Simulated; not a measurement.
**What strain does to BaS2 (C2/c)**

A 6-atom cell of BaS2 started from a crystallographic database, relaxed with r2SCAN. Space group C2/c (No. 15), monoclinic; a = 9.354 Å, b = 4.786 Å, c = 9.071 Å, β = 118.3° in the conventional setting, 29.81 Å³ an atom. Ba has 8 S at 3.17–3.26 Å; S has 1 S at 2.11 Å and 4 Ba at 3.17–3.26 Å.

The axes x, y and z are those of this cell:
```
Ba S
1.0
     4.67725   -2.39308    0.00018
     4.67725    2.39308    0.00018
    -4.29837    0.00000    7.98849
Ba S
2 4
Direct
  0.85685 0.14315 0.25000
  0.14315 0.85685 0.75000
  0.80827 0.51450 0.02106
  0.48550 0.19173 0.47894
  0.19173 0.48550 0.97894
  0.51450 0.80827 0.52106
```

Unstrained: PBE gives an indirect gap of 1.634 eV, from L₂ to Y₂; the least direct gap is 1.668 eV at L₂. The lowest empty level at L₂ lies only 34 meV higher, so the place of the conduction bottom isn't settled. r2SCAN gives an indirect gap of 1.953 eV, from L₂ to Y₂; the least direct gap is 1.986 eV at L₂. The lowest empty level at L₂ lies only 32 meV higher, so the place of the conduction bottom isn't settled. The HSE06 gap is indirect, 2.726 eV (L₂ to Y₂), below the direct gap of 2.753 eV at L₂. The lowest empty level at L₂ lies only 27 meV higher, so the place of the conduction bottom isn't settled. Meshes: PBE 6×6×4, r2SCAN 6×6×4, HSE06 4×4×2. Strains are changes of length per length, and xy shears are angles. After each strain the atoms were relaxed again with r2SCAN in this cell and within any symmetry left, so distortions that break it or need a larger cell weren't tested; points keep the names that they have in the unstrained zone. The values are computed, spin-unpolarised, and not measurements.

Changes of the least gap in eV (an overlap counts as a negative gap):

| strain | volume change (%) | space group | PBE | r2SCAN | HSE06 | energy rise, r2SCAN (meV/atom) |
| --- | --- | --- | --- | --- | --- | --- |
| biaxial +2.95 % in x and y, z held | +6.0 | C2/c | +0.073 | +0.070 | +0.076 | 12.6 |
| isotropic -2.68 % on every length | -7.8 | C2/c | -0.037 | -0.038 | -0.039 | 25.2 |
| xy shear, engineering strain (angle) +1.64 % | 0.0 | P-1 | -0.018 | -0.019 | -0.019 | 0.3 |

Biaxial +2.95 % in x and y, z held. HSE06: the gap goes from 2.726 to 2.802 eV (+0.076 eV); the edges move from L₂ → Y₂ to Γ → Y₂. Stress change with r2SCAN, compression positive: xx -2.25, yy -2.04, zz -1.42, xz -0.03 GPa.

Isotropic -2.68 % on every length. HSE06: the gap goes from 2.726 to 2.687 eV (-0.039 eV); the edges go from L₂ → Y₂ to (0.031, 0.438, 0.354) → Y₂. Stress change with r2SCAN, compression positive: xx +3.94, yy +3.45, zz +3.82, xz -0.04 GPa.

Xy shear, engineering strain (angle) +1.64 %. HSE06: the gap goes from 2.726 to 2.707 eV (-0.019 eV). Stress change with r2SCAN, compression positive: xx +0.01, yy 0.00, zz 0.00, xy -0.20, yz -0.06 GPa.

Spin-orbit coupling is left out.

Where an edge lies off the special points, it is a point of the mesh or the k point where a search put PBE's edge or least direct gap, reused for the other functionals, whose own edges may lie a little apart.

Coordinates of k points refer to the reciprocal vectors of the primitive cell of the runs.

The meshes of the hybrids are coarse, so their gaps aren't converged to the digits shown.

Wall times with 6 atoms in the input: PBE single point (4 runs), 4.5 to 7.2 s each; r2SCAN single point (4 runs), 10 to 18 s each; HSE06 single point (4 runs), 86 s to 1.7 min each. They ran on 4 threads of Arm Neoverse V1. Launch command: `dft run input.yaml --threads 4 --pin off --max-ram 4608MiB --backend cpu --events-out ev --progress --plain --runs-dir out`. Each time covers all that its run computed. The hosts were shared with other jobs. The program was a development build.
